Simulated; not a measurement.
**CaF2 with Cu replacing Ca: gradients before and after relaxing the atoms**

Start: a supercell of CaF2 (fluorite type, Fm-3m) built from a measured structure from the Crystallography Open Database (COD), with all atoms left at the host's positions.

```cif
data_Ca7CuF16
_symmetry_space_group_name_H-M 'Fm-3m'
_symmetry_Int_Tables_number 225
_cell_length_a 10.9240
_cell_length_b 10.9240
_cell_length_c 10.9240
_cell_angle_alpha 90.000
_cell_angle_beta 90.000
_cell_angle_gamma 90.000
loop_
_atom_site_label
_atom_site_type_symbol
_atom_site_symmetry_multiplicity
_atom_site_Wyckoff_symbol
_atom_site_fract_x
_atom_site_fract_y
_atom_site_fract_z
Cu Cu 4 a 0.0000 0.0000 0.0000
Ca2 Ca 24 d 0.2500 0.2500 0.0000
Ca8 Ca 4 b 0.5000 0.5000 0.5000
F9 F 32 f 0.1250 0.1250 0.1250
F12 F 32 f 0.6250 0.3750 0.3750
```

One atom of each set is listed; the run and its k-mesh use a cell of 24 atoms with edges of 7.72, 7.72, 7.72 Å.

The numbers come from a DFT calculation (PBE, plane waves and PAW, scalar-relativistic, collinear spin, 420 eV cutoff, Γ-centred 3×3×3 k-points, Fermi–Dirac smearing 0.01 eV). Start moments as typed (μB): 1 on each Cu, none on the rest.

The largest force at the start is 0.47 eV/Å. Relaxing the ions at fixed cell moves them by 0.071 Å at most (atom 20, F) and 0.043 Å rms. End positions:

Cu (0.0000, 0.0000, 0.0000)
Ca2 (0.2500, 0.2500, 0.0000)
Ca8 (0.5000, 0.5000, 0.5000)
F9 (0.1212, 0.1212, 0.1212)
F12 (0.6260, 0.3740, 0.3740)

```json
{"site": "Cu", "moved (Å)": "0.000", "first shell before": "8 F at 2.37 Å", "first shell after": "8 F at 2.29 Å", "V_zz before (10²¹ V/m²)": "0.00", "η before": "–"}
{"site": "Ca2", "moved (Å)": "0.000", "first shell before": "8 F at 2.37 Å", "first shell after": "8 F at 2.36–2.39 Å", "V_zz before (10²¹ V/m²)": "0.15", "η before": "0.92"}
{"site": "F9", "moved (Å)": "0.071", "first shell before": "1 Cu at 2.37 Å, 3 Ca at 2.37 Å", "first shell after": "1 Cu at 2.29 Å, 3 Ca at 2.39 Å", "V_zz before (10²¹ V/m²)": "4.25", "η before": "0.00"}
{"site": "F12", "moved (Å)": "0.019", "first shell before": "4 Ca at 2.37 Å", "first shell after": "4 Ca at 2.36–2.38 Å", "V_zz before (10²¹ V/m²)": "0.23", "η before": "0.00"}
```

**Question.** How do the gradients change?

**Answer.** 

| site | V_zz after | η after | change of V_zz |
| --- | --- | --- | --- |
| Cu | 0.00 | – | 0.00 |
| Ca2 | 0.43 | 0.11 | +0.28 |
| F9 | 4.12 | 0.00 | -0.13 |
| F12 | 0.41 | 0.00 | +0.18 |

The largest change of V_zz is on Ca2, from 0.15 to 0.43. In per cent, |V_zz| changes by -3 on F (all sites that start above 2). Where |V_zz| stays above 0.1, η moves most on Ca2, from 0.92 to 0.11. Other sites without a gradient aren't listed.

The defect repeats with the cell of 24 atoms, so it feels its images: sites between two images don't show the values beside a lone defect, and zeros or small values of η there can come from the images' arrangement. The defect cell has no gap above 0.1 eV on its mesh, so the values can hang on the smearing and the k-mesh.
Before: The neighbours have not yet relaxed around the defect (largest force 0.47 eV/Å), so a real crystal will differ.
After: The relaxation keeps the site symmetry m-3m of the start, so the impurity can't leave its site; a distortion that would localise the partly filled state isn't explored.

Run times: of two timed runs behind this (inputs of 24 atoms), the shorter took 55 s of wall time and the longer 1.9 min, on one thread of Arm Neoverse V2. Launch command: `dft run input.yaml --threads 1 --pin off --max-ram 3072MiB --backend cpu --events-out ev --progress --plain --runs-dir out`. The machines were shared with other jobs. The program was a development build.
